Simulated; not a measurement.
# KBiF6: a ladder of calculations

Cell of run 1: a Materials Project structure (computed, not necessarily an observed phase), atoms as given.

Space group P-4c2 (No. 116); a = 5.3850, c = 9.6137 Å.

| site | Wyckoff | site symmetry | x | y | z |
| --- | --- | --- | --- | --- | --- |
| K | 2d | -4.. | 0.5000 | 0.5000 | 0.5000 |
| Bi | 2a | 2.22 | 0.0000 | 0.0000 | 0.2500 |
| F5 | 4f | ..2 | 0.7333 | 0.2667 | 0.2500 |
| F9 | 8j | 1 | 0.1913 | 0.1889 | 0.3960 |

One atom of each set is listed.

Relaxed positions (PBE, cell held):

K (0.5000, 0.5000, 0.5000)
Bi (0.0000, 0.0000, 0.2500)
F5 (0.7326, 0.2674, 0.2500)
F9 (0.1915, 0.1900, 0.3960)

All runs are DFT with the program (plane waves and PAW, scalar-relativistic unless spin–orbit coupling is named, Γ-centred meshes, Fermi–Dirac smearing where given) in this cell.

Run 1: PBE, atoms as given; 420 eV, 4×4×2 k-points, smearing 0.02 eV.
Run 2: PBE, atoms relaxed; 420 eV, 4×4×2 k-points, smearing 0.02 eV.
Run 3: r2SCAN, at the relaxed atoms; 500 eV, 4×4×2 k-points, smearing 0.02 eV.

| run | K V_zz (η) | Bi V_zz (η) | F5 V_zz (η) | F9 V_zz (η) |
| --- | --- | --- | --- | --- |
| 1 | 0.56 (0.00) | -3.94 (0.15) | 17.99 (0.08) | 18.50 (0.02) |
| 2 | ? | ? | ? | ? |
| 3 | 0.65 (0.00) | -4.29 (0.02) | 18.15 (0.07) | 18.66 (0.02) |

V_zz in 10²¹ V/m².

Task: Estimate the row of run 2.

Result: K: 0.54 (0.00); Bi: -4.34 (0.09); F5: 18.11 (0.08); F9: 18.61 (0.02). It lies nearest to run 3, from whose tensors on these sites it differs by 0.27 at most (largest principal value of the difference, on Bi). Taken one at a time, the positions of the atoms (as given or relaxed) move the tensors on these sites by up to 0.40 (largest principal value of the change, on Bi), the functional (r2SCAN with its higher cutoff) by 0.27 (Bi).

Leaving out spin–orbit coupling shifts gradients on Bi by a few per cent, and by more where contributions nearly cancel. In run 3 the atoms aren't at the calculated equilibrium (largest force 0.47 eV/Å).

Time and hardware: 3 timed runs behind this (inputs of 16 atoms) took 31 to 60 s of wall time each, on one thread of Arm Neoverse V1. Launch command: `dft run input.yaml --threads 1 --pin off --max-ram 2560MiB --backend cpu --events-out ev --progress --plain --runs-dir out`. The hosts were shared, and the program was a development build.
